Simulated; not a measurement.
## RbAuC$_{2}$: distorted cells

The calculation used DFT PBE, scalar-relativistic, plane waves, PAW.

Cutoff 420 eV; k points 6×6×6 on the computed 4-atom cell (Γ-centred); Gaussian smearing, width 0.02 eV; no spin polarisation.

Reference cell:

```
CELL_PARAMETERS angstrom
4.58104 0.00000 0.00000
0.00000 4.58104 0.00000
0.00000 0.00000 5.24153
ATOMIC_POSITIONS crystal
Rb 0.50000 0.50000 0.50000
C 0.00000 0.00000 0.61914
C 0.00000 0.00000 0.38086
Au 0.00000 0.00000 0.00000
```

Each variant moves atoms of this cell by the vectors given, if any (Å), and then applies a symmetric strain (tensor components, Cartesian axes). The reference cell isn't relaxed at this level. Energies are per atom at zero smearing, counted from the lowest variant. Pressure is positive in compression.

1. strain (xx yy zz yz xz xy, %) 0.29 1.77 -4.97 -1.44 0.00 0.00; moves: Rb1 (0.000, 0.008, -0.084); C2 (0.000, -0.314, 0.193); C3 (0.000, 0.247, -0.190); Au4 (0.000, 0.059, 0.081)
2. no strain; moves: C3 (0.000, 0.375, 0.000)
3. strain (xx yy zz yz xz xy, %) -6.71 -2.62 4.33 -1.74 0.00 0.00; moves: Rb1 (-0.099, 0.000, 0.000); C2 (-0.012, 0.083, 0.019); C3 (-0.012, -0.083, -0.019); Au4 (0.124, 0.000, 0.000)
4. strain (xx yy zz yz xz xy, %) 2.09 2.09 -0.91 -0.18 0.18 1.90; moves: C2 (-0.008, 0.008, 0.041); C3 (0.008, -0.008, -0.041)

| result | ΔE (meV/atom) | P (GPa) | largest force (eV/Å) | gap on mesh (eV) |
| --- | --- | --- | --- | --- |
| A | 0.0 | -1.43 | 5.26 | 1.65 |
| B | 1223.1 | 7.81 | 18.97 | 0 |
| C | 43.6 | -2.62 | 3.71 | 2.01 |
| D | 98.1 | -5.70 | 4.95 | 1.81 |

(1) Which variant gave which result?

Spin-orbit coupling is left out, which matters for the bands of heavy elements. Some atoms are far too close here, so the PAW spheres overlap strongly and the numbers are rough. The smearing is narrow for a metal on this mesh.

Answers

(1) A is 4, B is 1, C is 2, D is 3.

Time and hardware: 4 timed runs behind this (PBE single point; inputs of 4 atoms) took 14 to 35 s of wall time each, on one thread (processor not recorded). Launch command: `dft run input.yaml --threads 1 --pin off --max-ram 1331MiB --backend cpu --events-out ev --progress --plain --runs-dir out`. The program was a development build.
